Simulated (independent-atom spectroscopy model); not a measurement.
**MgSc₂S₄: electron backscattering and penetration**

Material: MgSc₂S₄, density 2.684 g/cm³ (from a cell in the Crystallography Open Database). Monte Carlo simulation with 6000 electron tracks, free-atom Dirac elastic cross sections and the Joy-Luo stopping power; no straggling, secondaries or channelling.

Beam tilt 30° from the normal.

```
beam (keV)  backscatter coefficient  mean exit energy / beam energy  depth holding 99 % of tracks (nm)  median deposition depth (nm)  radius holding 90 % of exits (nm)
         2                     0.27                            0.66                                 73                            23                                 43
        10                     0.25                            0.67                                970                           320                                610
        50                     0.24                            0.66                              15000                          5000                              10000
```

Run: 2.1 s of CPU time on 1 thread of Intel(R) Xeon(R) Processor @ 2.60GHz (shared host), peak memory 0.87 GiB.
